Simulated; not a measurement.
CrI2 (C2/m), DFT, LDA, PAW with the program's default frozen-core files, scalar-relativistic.

Command: `dft run input.yaml --threads 2 --pin off --max-ram 6144MiB --backend cpu --events-out ev --progress --plain --runs-dir out`

```yaml
crystal:
  lattice:
    - [3.935452, -1.973483, 0.0]
    - [3.935452, 1.973483, 0.0]
    - [-3.472495, 0.0, 7.313896]
  atoms:
    - { symbol: Cr, position: [0.0, 0.0, 0.0], spin: 3.6 }
    - { symbol: I, position: [0.276363, 0.276363, 0.776738] }
    - { symbol: I, position: [0.723637, 0.723637, 0.223262] }
magnetization:
  spin_polarized: true
kpoints:
  mp_grid: { grid: [6, 6, 3] }
scf:
  occupations: { method: tetrahedron }
  lower_state_search: "off"
hamiltonian:
  xc: lda
  pseudopotentials: { kind: paw }
output:
  forces: true
  stress: true
  eigenvalues: true
  eigenstates:
    nscf_kmesh: { grid: [6, 6, 3] }
    top_band: c69
    magnetocrystalline_anisotropy: {}
```

Output:

```
Error: output.eigenstates.magnetocrystalline_anisotropy with scf.occupations.method: tetrahedron|tetrahedron_uncorrected — the magnetisation that the coupling raises across the run's is a sum over pairs of states by fillings that are a function of the level alone, which those of the tetrahedra are not; fill the bands by a smearing, or drop magnetocrystalline_anisotropy
```

Question: What is wrong with this input?

Answer: The force-theorem output refuses tetrahedron occupations.

The run behind this (3 atoms in its input) lasted 0.02 s of wall time on 2 threads of Arm Neoverse V2. The host was shared, so the time is rough. The program was a development build.
